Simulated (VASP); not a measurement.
## WN2: equation of state with PBE

The system is WN2.

```xyz
3
Lattice="2.9164 0.0000 0.0000 -1.4582 2.5257 0.0000 0.0000 0.0000 3.9011" Properties=species:S:1:pos:R:3 pbc="T T T"
W     1.4582    0.8419    1.9506
N     0.0000    0.0000    0.7090
N     0.0000    0.0000    3.1921
```

The cell comes from a database or a generator and needn't be the stable form of this composition.

```json
{"Program": "VASP 6.6.1", "Task": "equation of state", "Functional": "PBE", "Potentials or basis": "VASP PAW PBE potentials, release 64 (W_sv, N)", "Cutoff": "520 eV", "k mesh": "10 × 10 × 7", "Occupations": "fermi-dirac, width 0.05 eV", "Spin": "no spin polarisation", "Further INCAR settings": "ALGO = Normal; EDIFF = 1e-07; NBANDS = 19"}
```

```json
{
 "Equilibrium volume": "9.70 Å³/atom",
 "Bulk modulus at fixed shape and positions": "363 GPa",
 "Pressure derivative of the bulk modulus": "4.4"
}
```

Energy against volume, from the lowest point:
| volume (Å³/atom) | energy (meV/atom) |
| --- | --- |
| 9.004 | 65.31 |
| 9.195 | 32.97 |
| 9.387 | 12.07 |
| 9.578 | 1.42 |
| 9.770 | 0.00 |
| 9.962 | 6.86 |
| 10.153 | 21.13 |

All runs of the series together: 3.9 min on 1 thread of Intel(R) Xeon(R) Platinum 8375C CPU @ 2.90GHz (Ice Lake) (shared host).

Caveat: the cell was scaled at fixed shape and fractional positions, which overstates the stiffness of a crystal with free parameters, most of all of layers and chains. Spin-orbit coupling is left out, which matters for the levels of W.
